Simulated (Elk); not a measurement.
**YSe in Elk: convergence with k mesh**

YSe:

```
Y Se
1.0
     0.00000    2.85150    2.85150
     2.85150    0.00000    2.85150
     2.85150    2.85150    0.00000
Y Se
1 1
Cartesian
  2.8515 2.8515 2.8515
  0.0000 0.0000 0.0000
```

```yaml
Program: Elk 11.2.3 (patched build)
Task: convergence study
Functional: PBEsol
Potentials_or_basis: APW+lo
rgkmax: 8
k_mesh: 2 × 2 × 2
Occupations: fermi-dirac, width 0.05 eV
Spin: no spin polarisation
```

These are the settings of the first run; the series varies k mesh, with any setting tied to it.

Hardware: 2 threads of Arm Neoverse V2 (shared host).

```tsv
k mesh	energy less the tightest run, at zero smearing (meV/atom)	SCF cycles	CPU time (s)	peak memory (GiB)
2 × 2 × 2	11.88	16	6.4	0.08
3 × 3 × 3	53.36	16	7	0.08
4 × 4 × 4	-2.34	16	9.2	0.09
5 × 5 × 5	-2.64	16	11	0.09
6 × 6 × 6	-8.44	16	14	0.09
8 × 8 × 8	7.43	16	22	0.09
10 × 10 × 10	4.44	16	31	0.09
12 × 12 × 12	0.00	16	46	0.1
```

Not settled before the last step: the energy (to 1 meV/atom). Meshes of other sizes hit other points, so gaps and Fermi surfaces needn't settle smoothly. The tightest run that finished is the yardstick and may itself not be fully converged.
